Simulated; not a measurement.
# What moves the gap on the k mesh of KCl?

```
CELL_PARAMETERS angstrom
3.63400 0.00000 0.00000
0.00000 3.63400 0.00000
0.00000 0.00000 3.63400
ATOMIC_POSITIONS crystal
K 0.00000 0.00000 0.00000
Cl 0.50000 0.50000 0.50000
```

Atom numbers follow the list: K1, Cl2.

The conventional cell has a = 3.634 Å, b = 3.634 Å, c = 3.634 Å, α = 90.00°, β = 90.00°, γ = 90.00°. Around K (atom 1) lie 8 Cl at 3.15 Å. Cl (atom 2) is surrounded by 8 K at 3.15 Å.

The cell is COD entry 1000050, as deposited and not checked against the literature; nothing was relaxed.

The calculation used DFT, PBE, all-electron LAPW, scalar-relativistic.

Sampling and basis: a Γ-centred 7×7×7 k mesh, Fermi–Dirac smearing of 0.01 eV, basis error target 1 meV/atom, no spin polarisation.

Semilocal functionals give too small gaps.

In this reference run the gap on the k mesh is 5.61 eV. Each change below is made alone, on the same k mesh, with fractional coordinates held unless an atom is moved; x, y and z are the Cartesian axes.

Q: One change shifts the gap on the k mesh by +0.82 eV. Which?
A. functional pbesol
B. functional lda
C. functional r2scan
D. atom 2 (Cl) moved by (0.1414, 0.1414, 0.0000) Å
E. volume scaled by 0.975
F. volume scaled by 0.95

A: C. The others give: volume scaled by 0.975, +0.14 eV; atom 2 (Cl) moved by (0.1414, 0.1414, 0.0000) Å, +0.01 eV; volume scaled by 0.95, +0.29 eV; functional lda, -0.45 eV; functional pbesol, -0.21 eV.

Time and hardware: 7 timed runs behind this (inputs of 2 atoms) needed 2.5 to 9 s of wall time each (median 5.9 s), on one thread of Arm Neoverse N1 (where recorded). Launch command of the longest: `dft run input.yaml --threads 1 --pin off --max-ram 2048MiB --backend cpu --events-out ev --progress --plain --runs-dir out`. Some hosts were shared, so the times are rough. The program was a development build.
